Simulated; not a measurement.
# Ag3SI: energy over the lattice constants a and c

Aim: map the energy of Ag₃SI (R3, No. 146; 5 atoms in the cell) over two coordinates, and find its wells, ridges and stiffness.

Computed with an electronic-structure code (DFT PBEsol, scalar-relativistic, plane waves, PAW, unless a step's input says otherwise).

15 further runs of the same task are left out: 15 set aside as unsound or not needed.

## (1) Starting point

Symmetry: R3, No. 146, trigonal system. The conventional cell has a = 6.883 Å, b = 6.883 Å, c = 8.430 Å, α = 90.00°, β = 90.00°, γ = 120.00°. Around Ag (site symmetry 1) lie 2 S at 2.52 to 2.54 Å and 4 Ag at 3.01 to 3.11 Å and 2 I at 3.02 to 3.16 Å. Around S (site symmetry 3) lie 6 Ag at 2.52 to 2.54 Å. I (site symmetry 3) is surrounded by 6 Ag at 3.02 to 3.16 Å.

Structure file:

```cif
data_structure
_symmetry_space_group_name_H-M 'R3:H'
_symmetry_Int_Tables_number 146
_cell_length_a 6.8834
_cell_length_b 6.8834
_cell_length_c 8.4304
_cell_angle_alpha 90.000
_cell_angle_beta 90.000
_cell_angle_gamma 120.000
_cell_volume 345.92
loop_
_atom_site_label
_atom_site_type_symbol
_atom_site_symmetry_multiplicity
_atom_site_Wyckoff_symbol
_atom_site_fract_x
_atom_site_fract_y
_atom_site_fract_z
_atom_site_occupancy
Ag1 Ag 9 b 0.05100 0.46150 0.47900 1
S1 S 3 a 0.00000 0.00000 0.03190 1
I1 I 3 a 0.00000 0.00000 0.50000 1
```

Source of the structure: the Crystallography Open Database.

## (2) Quick check of gap, pressure and forces

input.yaml reads:

```yaml
crystal:
  lattice:
    - [3.4416866939, 1.9870587392, 2.8101254182]
    - [-3.4416866939, 1.9870587392, 2.8101254182]
    - [0.0, -3.9741174784, 2.8101254182]
  atoms:
    - { symbol: Ag, position: [0.53, 0.8895, 0.0175] }
    - { symbol: Ag, position: [0.0175, 0.53, 0.8895] }
    - { symbol: Ag, position: [0.8895, 0.0175, 0.53] }
    - { symbol: S, position: [0.0319, 0.0319, 0.0319] }
    - { symbol: I, position: [0.5, 0.5, 0.5] }
basis:
  ecutwfc: 420
kpoints:
  mp_grid: { grid: [4, 4, 4] }
hamiltonian:
  xc: pbesol
scf:
  occupations: { method: gaussian, width: 0.1 }
output:
  forces: true
  stress: true
  eigenvalues: true
```

On the command line:

```console
$ dft run input.yaml --threads 1 --pin off --max-ram 2048MiB --backend cpu --events-out ev --progress --plain --runs-dir out
```

The program printed, shortened:

```text
Warning: RAYON_NUM_THREADS=1 ignored (pool sized by the plan → 1); use --threads N
[...]
Pseudopotentials: kind: paw
Pseudopotential: Ag, paw, valence charge 19, recommended cutoff 420 eV (normal), Ag.paw
Pseudopotential: S, paw, valence charge 6, recommended cutoff 420 eV (normal), S.paw
Pseudopotential: I, paw, valence charge 17, recommended cutoff 420 eV (normal), I.paw
Functional definition: PBEsol
[...]
Crystal: 5 atoms, lattice volume = 115.308 Å³
Basis set: ecut = 420 eV, 2301 PW (Γ), exchange–correlation on 72×72×72 points (8 copies of the dense FFT grid, shifted against one another)
Bands: 48, of which v1, the nominal top of the filled ones, is band 40 counted from 1 (39 counted from 0)
Symmetry: 3 space group operations
[...]
SCF converged after 7 iterations
Free energy (F): -30884.219223 eV
[...]
E sigma→0 (E₀):  -30884.219223 eV
Entropy (-TS):   -0.000001 eV (-0.000 meV/atom)
Fermi energy:    10.421992 eV
[...]
--- Forces (eV/Å), atoms counted from 1 ---
  atom   1  Ag     0.05043657    -0.06443797    -0.05729646
  atom   2  Ag     0.03058664     0.07589834    -0.05729646
  atom   3  Ag    -0.08102321    -0.01146036    -0.05729646
  atom   4  S      0.00000000    -0.00000000     0.24631341
  atom   5  I     -0.00000000     0.00000000    -0.07435801
[...]
--- Stress (GPa, compression-positive) ---
       -1.716907       0.000000      -0.000000
       -0.000000      -1.716907       0.000000
       -0.000000       0.000000      -1.236027
  P = ⅓ Tr σ = -1.5566 GPa (-15.566 kbar)
--- Band table (eV; the first three rows and the last of 14) ---
[...]
```

Run time: 2.1 s. Hardware: 1 thread of AMD EPYC 9R45 (Zen 5), shared host; peak memory 0.43 GiB.

From the probe: pressure -1.6 GPa, largest force 0.25 eV/Å, gap on this mesh 0.59 eV. The gap decides the next run's mesh: 8×8×8 points and a smearing of 0.02 eV.

(Continued in part 2 of 3.)
